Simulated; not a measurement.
# YTe: strain energy, fitted

YTe, Fm-3m, a = 6.165 Å. The structure is a COD entry; whether it is the stable form wasn't checked. The program: r2SCAN, PAW, 500 eV, Γ-centred 12×12×8 mesh on 4 atoms, Gaussian smearing 0.10 eV; no spin polarisation. Series: biaxial strain in the a-b plane, c and atoms relaxed; x is the strain in per cent. The axes a, b, c are those of the computed cell (4.359, 4.359, 6.165 Å), along [1 1 0], [-1 1 0], [0 0 1] of the cell named above. y is the free energy over the unstrained cell, V0 = 29.287 Å³/atom.

| x (%) | y (meV/atom) |
| --- | --- |
| -3.0 | ? |
| -1.5 | 7.77 |
| 0.0 | 0.00 |
| 1.5 | 6.76 |
| 3.0 | 25.57 |

Fit y = c2 x² + c3 x³ to the other rows, turn c2 into a modulus, and predict the missing energy.

Least squares on the rows shown. y = 3.2408 x² − 0.13373 x³. In eV per unit strain² c2 is 32.41; M is the biaxial modulus (E = M V0 ε²): 32.41 × 160.2 / (29.287) = 177 GPa. At x = -3.0 the fit asked for gives 32.78 meV/atom. The run gave 32.94 meV/atom, so the fit is 0.16 meV/atom too low, 0.49 % of the span of the series, against an rms of 0.05 meV/atom on the fitted rows. The row lies outside the fitted range. With a term in x⁴ added, a fit to the same known rows (none to spare) predicts 33.65 meV/atom, which misses by about as much or more on the other side: the known rows don't fix the higher terms.

Cost: 5 runs of about 24 core-minutes in all, on Arm Neoverse V1 (shared hosts).